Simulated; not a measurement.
**As: the effect of target pressure**

Crystal: As.

```
CELL_PARAMETERS angstrom
2.70368 0.00000 0.00000
0.00000 2.70368 0.00000
0.00000 0.00000 2.70368
ATOMIC_POSITIONS crystal
As 0.50000 0.50000 0.50000
```

This isn't the form of As at room conditions, which is rhombohedral.

Alike in all runs:

* Program: an electronic-structure code
* Task: relaxation of cell and atoms
* Functional: PBEsol
* Potentials or basis: built-in PAW
* Cutoff: 420 eV (not typed: the program's choice for these potentials)
* k mesh: 10 × 10 × 10
* Occupations: fermi-dirac, width 0.05 eV
* Spin: no spin polarisation

Each run relaxes the cell or the atoms first.

```tsv
target pressure	relaxed volume (Å³/atom)
0 GPa	19.42
2 GPa	?
5 GPa	18.49
10 GPa	17.76
20 GPa	16.63
30 GPa	15.71
```

**Question.** What does the run with target pressure 2 GPa give?

**Answer.** Relaxed volume 19.01 Å³/atom.

Worked out: In Murnaghan's law V^(-B') rises as a straight line in P. The other rows fit best with B' = 3.3, V0 = 19.40 Å³/atom and B0 = 99 GPa, which gives 19.02 Å³/atom at 2 GPa, against the run's 19.01.

Caveats: the plane-wave basis is chosen anew once the cell has moved, so the energies of steps on either side of that aren't comparable; the PAW data sets come from PBE, with cores solved anew for the run's functional, which leaves a small shift of forces and pressure; the volume moved by over 15 % (some runs).

Run times: 6 timed runs behind this (PBEsol cell relaxation) needed 2.4 to 3.5 s of wall time each (median 2.9 s), on 2 threads of Arm Neoverse V1. Launch command: `dft run input.yaml --threads 2 --pin off --max-ram 5632MiB --backend cpu --events-out ev --progress --plain --runs-dir out`. The hosts were shared, and the program was a development build.
